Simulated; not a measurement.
Input and command of a calculation (plane waves; scalar-relativistic PAW potentials unless the input names others):

```yaml
crystal:
  lattice:
    - [0.0, 5.44370238, -5.44370238]
    - [5.44370238, 5.44370238, 0.0]
    - [5.44370238, 0.0, -5.44370238]
  atomss:
    - { symbol: Si, position: [-0.25, 0.25, 0.25] }
    - { symbol: Si, position: [0.125, 0.625, 0.125] }
    - { symbol: Si, position: [0.625, 0.125, 0.125] }
    - { symbol: Si, position: [0.625, 0.625, 0.125] }
    - { symbol: Si, position: [0.125, 0.125, 0.625] }
    - { symbol: Si, position: [0.125, 0.625, 0.625] }
    - { symbol: Si, position: [0.625, 0.125, 0.625] }
    - { symbol: Si, position: [0.625, 0.625, 0.625] }
    - { symbol: Si, position: [0.25, 0.75, 0.25] }
    - { symbol: Si, position: [0.25, 0.25, 0.25] }
    - { symbol: Si, position: [0.75, 0.75, 0.25] }
    - { symbol: Si, position: [0.25, 0.75, 0.75] }
    - { symbol: Si, position: [0.25, 0.25, 0.75] }
    - { symbol: Si, position: [0.75, 0.75, 0.75] }
    - { symbol: Si, position: [0.75, 0.25, 0.75] }
basis:
  ecutwfc: 500
  xc_grid: 3
kpoints:
  mp_grid: { grid: [2, 2, 2], shift: [0.0, 0.0, 0.0] }
hamiltonian:
  xc: r2scan
scf:
  occupations: { method: gaussian, width: 0.02 }
  max_iter: 80
output:
  forces: true
  eigenvalues: true
relax:
  adjacent_minimum: "off"
  f_tol: 0.02
  max_steps: 60
```

```bash
dft run input.yaml --threads 8 --pin off --max-ram 20480MiB --backend cpu --events-out ev --progress --plain --runs-dir out
```

**Question.** What will the program do with this input?

**Answer.** The program refuses it, because of a misspelt key (the key crystal.atoms typed as atomss). With the key spelt rightly it is accepted.

Abridged log:
```
Error: YAML parse error: error: line 6 column 3: unknown field `atomss`, expected one of checkpoint, saddle_side, structure_sha256, lattice, periodic, space_group, setting, atoms, reduce_to_primitive, conventional_axes, supercell, defects, symmetry, host
 --> <input>:6:3
  |
4 |     - [5.44370238, 5.44370238, 0.0]
5 |     - [5.44370238, 0.0, -5.44370238]
6 |   atomss:
  |   ^ unknown field `atomss`, expected one of checkpoint, saddle_side, structure_sha256, lattice, periodic, space_group, setting, atoms, reduce_to_primitive, conventional_axes, supercell, defects, symmetry, host
7 |     - { symbol: Si, position: [-0.25, 0.25, 0.25] }
8 |     - { symbol: Si, position: [0.125, 0.625, 0.125] }
  |
```